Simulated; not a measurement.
## GeS₂, space group P4_2/nmc: a Berry-phase polarisation

Computed with the Python package of the program (0.2.0).

Script `ges2.py`:
```python
"""Berry-phase polarisation of GeS2, and a Born charge from a small shift."""

import logging
import sys

import dft
import numpy as np

logging.basicConfig(stream=sys.stdout, format="%(levelname)s:%(name)s:%(message)s")
log = logging.getLogger("dft_job")
log.setLevel(logging.INFO)


def main() -> None:
    lattice = dft.Lattice.of(
        (3.48735, 0.0, 0.0),
        (0.0, 3.48735, 0.0),
        (0.0, 0.0, 11.380426),
    )
    sites = [
        ("Ge", (0.0, 0.0, 0.5)),
        ("Ge", (0.5, 0.5, 0.0)),
        ("S", (0.0, 0.5, 0.876544)),
        ("S", (0.0, 0.5, 0.376544)),
        ("S", (0.5, 0.0, 0.623456)),
        ("S", (0.5, 0.0, 0.123456)),
    ]
    system = dft.Crystal(lattice=lattice)
    for symbol, position in sites:
        system = system.atom(symbol, position)

    def berry(structure):
        return (
            structure.calculation()
            .functional(dft.Functional.LDA)
            .kpoints(6, 6, 2)
            .basis(510)
            .occupations("fixed")
            .polarization(string_points=10)
            .run()
            .polarization()
        )


    vectors = np.array(system.lattice.vectors)
    shifted = system.move(2, to=np.array(system.sites[2].position) + 0.03 * np.linalg.inv(vectors)[0])
    before, after = berry(system), berry(shifted)
    for label, p in (("as typed", before), ("shifted", after)):
        print(label, "reduced polarisation:", [round(axis.reduced, 4) for axis in p.axes], "modulo", p.modulus)
    # take the change on the nearest branch, then turn it into a dipole per cell
    change = np.array([b.reduced - a.reduced for a, b in zip(before.axes, after.axes)])
    change -= before.modulus * np.round(change / before.modulus)
    dipole = change @ vectors
    print("dipole change (e A):", np.round(dipole, 4) + 0.0)
    print("column of the Born charge of", system.sites[2].symbol, "for a shift along x:", np.round(dipole / 0.03, 2) + 0.0)


if __name__ == "__main__":
    main()
```

Running `python ges2.py` prints:
```text
as typed reduced polarisation: [14.0, 14.0, 20.0] modulo 2
shifted reduced polarisation: [13.9769, 12.0, 18.0] modulo 2
dipole change (e A): [-0.0807  0.      0.0003]
column of the Born charge of S for a shift along x: [-2.69  0.    0.01]
```

Reading the output:
- The structure comes from a database of computed cells and needn't be a stable or known phase.
- Polarisation is defined up to a quantum, so only the change along a continuous path has meaning.
- Finished in 4.3 min on 1 thread of Arm Neoverse V2, on a shared host, peak memory 1 GiB.
